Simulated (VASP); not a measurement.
# SnS2 in VASP: notebook

One slab, SnS2, is run at these levels: PBEsol; tasks: single point.

Program: VASP 6.6.1. These are calculated values, not measurements. Logs are shortened: lines on timing, memory, paths and dates and some standing lists are left out, and cuts for length are marked.

## Step 1: The structure

The cell holds a slab with vacuum, 3 atoms: a = 3.639 Å, b = 3.639 Å, c = 14.934 Å, α = 90.00°, β = 90.00°, γ = 120.00°.

## Step 2: Single point, PBEsol

The input, INCAR:

```
PREC = Accurate
ENCUT = 600
EDIFF = 1E-7
ISMEAR = 0
SIGMA = 0.05
LREAL = F
LASPH = T
NELM = 120
ALGO = Normal
ISIF = 2
LWAVE = F
LCHARG = F
LDIPOL = T
IDIPOL = 3
DIPOL = 0.5 0.5 0.500
GGA = PS
NBANDS = 24
LVHAR = T
LVACPOTAV = T
```

The input, KPOINTS:

```
regular mesh
0
Gamma
  3 3 1
```

The input, POSCAR:

```
SnS2
1.0
    3.6390000000      0.0000000000      0.0000000000
   -1.8195000000      3.1514664400      0.0000000000
    0.0000000000      0.0000000000     14.9340000000
S Sn
2 1
Direct
    0.6666666667      0.3333333333      0.4017677782
    0.3333333333      0.6666666667      0.5982322218
    0.0000000000      0.0000000000      0.5000000000
```

Potentials or basis: VASP PAW PBE potentials, release 64 (S, Sn_d).

The run is started by

```
$ cat potpaw_PBE.64/S/POTCAR potpaw_PBE.64/Sn_d/POTCAR > POTCAR
$ mpirun -np 1 vasp_std > vasp.out
```

OUTCAR:

```text
PREC = Accurate
   ENCUT = 600
   EDIFF = 1E-7
   ISMEAR = 0
   LREAL = F
   LASPH = T
   NELM = 120
   ISIF = 2
   GGA = PS

 Found      3 irreducible k-points:

 Following reciprocal coordinates:
            Coordinates               Weight
  0.000000  0.000000  0.000000      1.000000
  0.333333 -0.000000  0.000000      6.000000
  0.333333  0.333333  0.000000      2.000000
   k-points           NKPTS =      3   k-points in BZ     NKDIM =      3   number of bands    NBANDS=     24
   number of dos      NEDOS =    301   number of ions     NIONS =      3
   total plane-waves  NPLWV = 108000
   dimension x,y,z NGX =    30 NGY =   30 NGZ =  120
   dimension x,y,z NGXF=    60 NGYF=   60 NGZF=  240
   ions per type =               2   1
   NGX,Y,Z   is equivalent  to a cutoff of  13.71, 13.71, 13.36 a.u.
   NGXF,Y,Z  is equivalent  to a cutoff of  27.41, 27.41, 26.72 a.u.
 SYSTEM =  unknown system
   PREC   = accura    normal or accurate (medium, high low for compatibility)
   ISTART =      0    job   : 0-new  1-cont  2-samecut
   ICHARG =      2    charge: 1-file 2-atom 10-const
   ISPIN  =      1    spin polarized calculation?
   LNONCOLLINEAR =      F non collinear calculations
   LSORBIT =      F    spin-orbit coupling
   LASPH  =      T    aspherical Exc in radial PAW
   ENCUT  =  600.0 eV  44.10 Ry    6.64 a.u.   7.27  7.27 29.83*2*pi/ulx,y,z
   NELM   =    120;   NELMIN=  2; NELMDL= -5     # of ELM steps
   EDIFF  = 0.1E-06   stopping-criterion for ELM
   LREAL  =      F    real-space projection
   EDIFFG = 0.1E-05   stopping-criterion for IOM
   NSW    =      0    number of steps for IOM
   IBRION =     -1    ionic relax: 0-MD 1-quasi-New 2-CG
   NFREE  =      0    steps in history (QN), initial steepest desc. (CG)
   ISIF   =      2    stress and relaxation
   ISYM   =      2    0-nonsym 1-usesym 2-fastsym
   POTIM  = 0.5000    time-step for ionic-motion
   TEBEG  =    0.0;   TEEND  =   0.0 temperature during run
   PSTRESS=    0.0 pullay stress
   NELECT =      26.0000    total number of electrons
   NUPDOWN=      -1.0000    fix difference up-down
   EMIN   =  10.00;   EMAX   =-10.00  energy-range for DOS
   EFERMI =   0.00;   METHOD = LEGACY
   ISMEAR =     0;   SIGMA  =   0.05  broadening in eV -4-tet -1-fermi 0-gaus
   EFERMI_NEDOS =   21; number of points for ismear=-14 and -15
   IALGO  =     38    algorithm
   IMIX   =      4    mixing-type and parameters
     AMIX     =   0.40;   BMIX     =  1.00
     AMIX_MAG =   1.60;   BMIX_MAG =  1.00
  volume/ion in A,a.u.               =      57.09       385.25
  Fermi-wavevector in a.u.,A,eV,Ry     =   0.873325  1.650344 10.377105  0.762696
  Thomas-Fermi vector in A             =   1.992699
   LORBIT       =      0    0 simple, 1 ext, 2 COOP (PROOUT), +10 PAW based schemes
   GGA     = PS    functional components
   LHFCALC =     F    Hartree Fock is set to
   AEXX    =    0.0000 exact exchange contribution
   IVDW    =     0    specifies the selected vdW correction
   LEPSILON=     F    determine dielectric tensor
   LRPA    =     F    only Hartree local field effects (RPA)
 non-spin polarized calculation
 Gauss-broadening in eV      SIGMA  =   0.05
  energy-cutoff  :      600.00
  volume of cell :      171.27
 maximum number of plane-waves:      5765
 NGX is ok and might be reduce to    30
   NGX = 15   NGY = 15   NGZ = 59

 number of electron      25.9999996 magnetization

 dipolmoment           0.000000      0.000000     -0.000000 electrons x Angstroem

 Free energy of the ion-electron system (eV)
  ---------------------------------------------------
  ext. energy  EPLUGINS =         0.00000000
  ---------------------------------------------------
  free energy    TOTEN  =       -13.88968859 eV

  energy without entropy =      -13.88968859  energy(sigma->0) =      -13.88968859

 E-fermi :  -2.0633     XC(G=0):  -4.4372

 val. band max:       -2.3109879968   @ k =   0.0000   0.0000   0.0000
 cond. band min:      -0.1630562047   @ k =   0.3333  -0.0000   0.0000
 fundamental gap:      2.1479317921
 Fermi energy:        -2.0633055889

 k-point     1 :       0.0000    0.0000    0.0000
  band No.  band energies     occupation
      1     -22.9937      2.00000
      2     -22.9937      2.00000
      3     -22.9655      2.00000
      4     -22.9299      2.00000
      5     -22.9299      2.00000
      6     -15.8391      2.00000
[... 16 lines left out ...]
     23       7.3360      0.00000
     24       7.6398      0.00000

 k-point     2 :       0.3333   -0.0000    0.0000
  band No.  band energies     occupation
      1     -23.0574      2.00000
      2     -22.9678      2.00000
      3     -22.9618      2.00000
      4     -22.9170      2.00000
      5     -22.9024      2.00000
      6     -14.6610      2.00000
[... 16 lines left out ...]
     23       8.6154      0.00000
     24       9.2019      0.00000

 k-point     3 :       0.3333    0.3333    0.0000
  band No.  band energies     occupation
      1     -23.0236      2.00000
      2     -23.0236      2.00000
      3     -22.9235      2.00000
      4     -22.9235      2.00000
      5     -22.9109      2.00000
      6     -13.3251      2.00000
[... 16 lines left out ...]
     23       8.8783      0.00000
     24       9.0884      0.00000

------------------------ aborting loop because EDIFF is reached ----------------------------------------

  FORCE on cell =-STRESS in cart. coord.  units (eV):
  Direction    XX          YY          ZZ          XY          YZ          ZX
  --------------------------------------------------------------------------------------
  -------------------------------------------------------------------------------------
  Total        1.2705035      1.2705035     -0.1182884      0.0000000      0.0000000     -0.0000000
  in kB       11.8854480     11.8854479     -1.1065775      0.0000000      0.0000000     -0.0000000
  external PRESSURE =       7.5547728 kB  Pullay stress =       0.0000000 kB

 VOLUME and BASIS-vectors are now :
 -----------------------------------------------------------------------------
  energy-cutoff  :      600.00
  volume of cell :      171.27
      direct lattice vectors                 reciprocal lattice vectors
     3.639000000  0.000000000  0.000000000     0.274800769  0.158656298  0.000000000
    -1.819500000  3.151466440  0.000000000     0.000000000  0.317312597  0.000000000
     0.000000000  0.000000000 14.934000000     0.000000000  0.000000000  0.066961296

 POSITION                                       TOTAL-FORCE (eV/Angst)
 -----------------------------------------------------------------------------------
      1.81950      1.05049      6.00000         0.000000     -0.000000      0.037446
     -0.00000      2.10098      8.93400        -0.000000      0.000000     -0.037446
      0.00000      0.00000      7.46700         0.000000      0.000000      0.000000
 -----------------------------------------------------------------------------------
    total drift:                                0.000000     -0.000000     -0.000000

  FREE ENERGIE OF THE ION-ELECTRON SYSTEM (eV)
  ---------------------------------------------------
  free  energy   TOTEN  =       -13.8896885906 eV

  energy  without entropy=      -13.8896885906  energy(sigma->0) =      -13.88968859

 vacuum level on the upper side and lower side of the slab         4.434         4.434
```

It took 17 s on 1 thread of Intel Xeon 6975P-C (Granite Rapids), shared host; peak memory 0.3 GiB.

These settings aren't checked as converged: the numbers below hold their error.

Results:

```yaml
Free_energy: -13.8897 eV
Largest_force: 0.037 eV/Å
Band_gap_on_the_k_mesh: 2.15 eV, indirect (least direct gap 2.22 eV)
Ionisation_potential_of_the_upper_face: 6.74 eV
```

Caveat: the k mesh is coarse (spacing up to 0.66 Å⁻¹), so the values aren't converged; the PAW data sets were made with another functional, which shifts forces and pressure a little; spin-orbit coupling is left out, which moves the levels of the heavy elements.

## Step 3: Single point, PBEsol

INCAR, as its differences from that of step 2:

```diff
@@ -1,3 +1,3 @@
 PREC = Accurate
-ENCUT = 600
+ENCUT = 250
 EDIFF = 1E-7
```

The input, KPOINTS:

```
regular mesh
0
Gamma
  7 7 1
```

POSCAR is that of step 2.

Potentials or basis: VASP PAW PBE potentials, release 64 (S, Sn_d).

The run is started by

```
$ cat potpaw_PBE.64/S/POTCAR potpaw_PBE.64/Sn_d/POTCAR > POTCAR
$ mpirun -np 1 vasp_std > vasp.out
```

Wall time 8.9 s (1 thread of Intel Xeon 6975P-C (Granite Rapids), shared host); peak memory 0.17 GiB.

The run converged, but a check on its numbers failed (symmetry, net force, bounds or a known fault of this set-up), so they aren't taken as properties of the slab.

Caveat: the cutoff lies under the usual one of these potentials, so the numbers hold a large basis-set error; the PAW data sets were made with another functional, which shifts forces and pressure a little; spin-orbit coupling is left out, which moves the levels of the heavy elements.

## Step 4: Single point, PBEsol

INCAR, as its differences from that of step 3:

```diff
@@ -1,3 +1,3 @@
 PREC = Accurate
-ENCUT = 250
+ENCUT = 400
 EDIFF = 1E-7
```

The input, KPOINTS:

```
regular mesh
0
Gamma
  5 5 1
```

POSCAR is that of step 3.

The run is started by

```
$ cat potpaw_PBE.64/S/POTCAR potpaw_PBE.64/Sn_d/POTCAR > POTCAR
$ mpirun -np 1 vasp_std > vasp.out
```

Wall time 10 s (1 thread of Intel Xeon 6975P-C (Granite Rapids), shared host); peak memory 0.22 GiB.

The run converged, but some of its settings lie outside the range that counts as converged, so its numbers aren't taken as properties of the slab.

What came out:

```yaml
Free_energy: -14.2184 eV
Largest_force: 0.093 eV/Å
Band_gap_on_the_k_mesh: 1.77 eV, indirect (least direct gap 1.98 eV)
Ionisation_potential_of_the_upper_face: 6.75 eV
```

Caveat: the PAW data sets were made with another functional, which shifts forces and pressure a little; spin-orbit coupling is left out, which moves the levels of the heavy elements.

## Step 5: For comparison

An earlier run on the cell as given: functional PBEsol; potentials or basis VASP PAW PBE potentials, release 64 (Sn_d, S); cutoff 520 eV; k mesh 8 × 8 × 5; occupations fermi-dirac, width 0.05 eV; no spin polarisation.

- Pressure: 1.1 GPa
- Largest force: 0.099 eV/Å
- Band gap on the k mesh: 1.39 eV, indirect (least direct gap 1.87 eV)
